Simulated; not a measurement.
**LaSF under changes of volume**

One of the cells (19.089 Å³/atom); the others are scaled copies at fixed shape and fractional positions:

```
La S F
1.0
     4.04380    0.00000    0.00000
     0.00000    4.04380    0.00000
     0.00000    0.00000    7.00410
La S F
2 2 2
Direct
  0.00000 0.50000 0.76995
  0.50000 0.00000 0.23005
  0.00000 0.50000 0.34960
  0.50000 0.00000 0.65040
  0.50000 0.50000 0.00000
  0.00000 0.00000 0.00000
```

```yaml
Program: an electronic-structure code
Functional: PBE
Potentials_or_basis: built-in PAW
Cutoff: "420 eV (not typed: the program's choice for these potentials)"
k_mesh: 7 × 7 × 4
Occupations: fermi-dirac, width 0.05 eV
Spin: no spin polarisation
```

```tsv
volume (Å³/atom)	energy over the lowest point (meV/atom)	pressure (GPa)	gap on the mesh (eV)	largest force (eV/Å)
17.944	29.23	7.6	1.33	0.200
18.325	14.06	5.1	1.38	0.179
18.707	?	?	?	?
19.089	0.00	0.9	1.48	0.146
19.471	0.04	-0.9	1.53	0.134
19.852	4.16	-2.5	1.56	0.123
20.234	11.94	-4.0	1.60	0.115
```

What does the run at 18.707 Å³/atom give?

Energy over the lowest point 4.52 meV/atom; pressure 2.9 GPa; gap on the mesh 1.44 eV; largest force 0.161 eV/Å.

Worked out: A Birch-Murnaghan fit of order 3 (a polynomial in V^(-2/3)) to the other rows has its minimum at 19.27 Å³/atom with B0 = V·E''(V) = 91 GPa and B' = 4.5 at fixed shape and positions, which overstates the stiffness. It gives 4.50 meV/atom at 18.707 Å³/atom, against the run's 4.52, and -dE/dV = 2.9 GPa, against 2.9. A parabola through the other rows of the gap, of slope 2.4 eV per unit of ln V (its deformation potential) there, gives 1.43 eV, against the run's 1.44.

Energies are extrapolated to zero smearing.

Caveats: odd divisions of the mesh miss points on the zone boundary, where band edges often lie, so the gap on the mesh can be too wide; spin-orbit coupling is left out, which moves the levels of the heavy elements.

A mesh can miss the band edges.

Run times: 7 timed runs behind this (PBE single point; inputs of 6 atoms) needed 2.9 to 3.9 s of wall time each (median 3.1 s), on 2 threads of AMD EPYC 7B13 (Zen 3). Launch command: `dft run input.yaml --threads 2 --pin off --max-ram 5120MiB --backend cpu --events-out ev --progress --plain --runs-dir out`. The hosts were shared, and the program was a development build.
